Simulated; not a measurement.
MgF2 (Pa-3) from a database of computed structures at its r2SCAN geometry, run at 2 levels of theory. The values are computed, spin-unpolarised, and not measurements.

The r2SCAN input:
```yaml
crystal:
  lattice:
    - [4.9351403171, 0.0, 0.0]
    - [0.0, 4.9351403171, 0.0]
    - [0.0, 0.0, 4.9351403171]
  atoms:
    - { symbol: Mg, position: [0.0, 0.5, 0.5] }
    - { symbol: Mg, position: [0.5, 0.5, 0.0] }
    - { symbol: Mg, position: [0.5, 0.0, 0.5] }
    - { symbol: Mg, position: [0.0, 0.0, 0.0] }
    - { symbol: F, position: [0.3410075259, 0.1589924741, 0.8410075259] }
    - { symbol: F, position: [0.1589924741, 0.8410075259, 0.3410075259] }
    - { symbol: F, position: [0.8410075259, 0.3410075259, 0.1589924741] }
    - { symbol: F, position: [0.6589924741, 0.6589924741, 0.6589924741] }
    - { symbol: F, position: [0.3410075259, 0.3410075259, 0.3410075259] }
    - { symbol: F, position: [0.1589924741, 0.6589924741, 0.8410075259] }
    - { symbol: F, position: [0.8410075259, 0.1589924741, 0.6589924741] }
    - { symbol: F, position: [0.6589924741, 0.8410075259, 0.1589924741] }
kpoints:
  mp_grid: { grid: [6, 6, 6] }
  band_path:
    path:
      - [0.0, 0.0, 0.0]
      - [0.0, 0.5, 0.0]
      - [0.5, 0.5, 0.0]
      - [0.5, 0.5, 0.5]
      - [0.5, 0.0, 0.0]
      - [-0.002604, 0.0, 0.0]
    npoints: 1
hamiltonian:
  xc: r2scan
scf:
  occupations: { method: fixed }
  n_extra_bands: 7
output:
  forces: true
  stress: true
  eigenvalues: true
```

Main results, then, where recorded, the levels near the gap in eV from the Fermi energy (columns number the bands from 0), one row a point of the path (Γ, X, M, R, X₁, (-0.003, 0, 0)):
```
Crystal: 12 atoms, lattice volume = 120.198 Å³
Symmetry: 24 space group operations
Space group: Pa-3 (ITA 205)
```
```
Basis set: ecut = 500 eV, 2969 PW (Γ)
k-points: 24 of 216
SCF 1 converged in 6 iterations: F = -14205.812215 eV  dr2 = 6.73e-8
Free energy (F): -14205.812215 eV
Fermi energy:    2.906199 eV
--- Forces (eV/Å), atoms counted from 1 ---
  atom   1  Mg      0.00000      0.00000      0.00000
  atom   2  Mg      0.00000      0.00000      0.00000
  atom   3  Mg      0.00000      0.00000      0.00000
  atom   4  Mg      0.00000      0.00000      0.00000
  atom   5  F       0.00008    -0.00008      0.00008
  atom   6  F     -0.00008      0.00008      0.00008
  atom   7  F       0.00008      0.00008    -0.00008
  atom   8  F     -0.00008    -0.00008    -0.00008
  atom   9  F       0.00008      0.00008      0.00008
  atom  10  F     -0.00008    -0.00008      0.00008
  atom  11  F       0.00008    -0.00008    -0.00008
  atom  12  F     -0.00008      0.00008    -0.00008
--- Stress (GPa, compression-positive) ---
        0.039477       0.000000       0.000000
        0.000000       0.039477       0.000000
        0.000000       0.000000       0.039477
  P = ⅓ Tr σ = 0.0395 GPa (0.395 kbar)
```
```tsv
band_45	band_46	band_47	band_48	band_49	band_50
0.000	0.000	0.000	8.032	13.829	13.829
-0.296	-0.068	-0.068	10.345	10.345	14.268
-0.281	-0.281	-0.281	11.959	11.959	11.959
-0.500	-0.500	-0.500	13.085	13.085	13.085
-0.296	-0.068	-0.068	10.345	10.345	14.268
0.000	0.000	0.000	8.032	13.829	13.829
```

r2SCAN gives a direct gap of 8.03 eV at Γ.

HSE06. Against the first input these blocks differ (the band path and keys that only write files left aside):
```yaml
kpoints:
  mp_grid: { grid: [4, 4, 4] }
hamiltonian:
  xc: hse06
```

```
Basis set: ecut = 420 eV, 2373 PW (Γ)
k-points: 11 of 64
SCF 1 stopped early in 2 iterations: F = -14181.323855 eV  dr2 = 7.33e-5
Exchange kernel: α = 0.2500, screened, ω = 0.2079 Å⁻¹, Wigner–Seitz truncation, v(0) = 1045.0941 eV·Å³, q-mesh 4×4×4
SCF 2 stopped early in 6 iterations: F = -14181.756744 eV  dr2 = 3.60e-6
hybrid outer 1: dexx = +2.331e-2 eV, tail = 1.73e-4 eV
SCF 3 converged in 5 iterations: F = -14181.757265 eV  dr2 = 1.01e-9
hybrid outer 2: dexx = +9.423e-7 eV, tail = 6.68e-8 eV, Δε = 2.40e-3 eV, ΔF = 5.40e-4 eV/Å
Free energy (F): -14181.757265 eV
Fermi energy:    1.795536 eV
--- Forces (eV/Å), atoms counted from 1 ---
  atom   1  Mg      0.00000      0.00000      0.00000
  atom   2  Mg      0.00000      0.00000      0.00000
  atom   3  Mg      0.00000      0.00000      0.00000
  atom   4  Mg      0.00000      0.00000      0.00000
  atom   5  F     -0.00725      0.00725    -0.00725
  atom   6  F       0.00725    -0.00725    -0.00725
  atom   7  F     -0.00725    -0.00725      0.00725
  atom   8  F       0.00725      0.00725      0.00725
  atom   9  F     -0.00725    -0.00725    -0.00725
  atom  10  F       0.00725      0.00725    -0.00725
  atom  11  F     -0.00725      0.00725      0.00725
  atom  12  F       0.00725    -0.00725      0.00725
--- Stress (GPa, compression-positive) ---
        1.159888       0.000000       0.000000
        0.000000       1.159888       0.000000
        0.000000       0.000000       1.159888
  P = ⅓ Tr σ = 1.1599 GPa (11.599 kbar)
```
```tsv
band_45	band_46	band_47	band_48	band_49	band_50
0.000	0.000	0.000	9.396	15.257	15.257
-0.303	-0.077	-0.077	11.746	11.746	15.618
-0.294	-0.294	-0.294	13.382	13.382	13.382
-0.533	-0.533	-0.533	14.527	14.527	14.527
-0.303	-0.077	-0.077	11.746	11.746	15.618
0.000	0.000	0.000	9.396	15.257	15.257
```

With HSE06 the gap is 9.40 eV and direct, at Γ. The mean pressure is +1.2 GPa (compression positive), so HSE06 would enlarge the cell's volume. (The program warns that its thresholds are loose for a hybrid's stress.)

Small level splittings and stresses of the hybrids carry the error of their coarser meshes.

Totals of different functionals can't be compared.

Timing: 5 timed runs behind this (inputs of 12 atoms) needed 16 to 57 s of wall time each (median 17 s), on one NVIDIA H100 GPU, with 2 threads of AMD EPYC 7R13 (Zen 3). Among them: r2SCAN single point, 16 s; r2SCAN relaxation, 23 s; HSE06 single point, 57 s. This isn't a like-for-like benchmark. The hosts were shared, and the program was a development build.
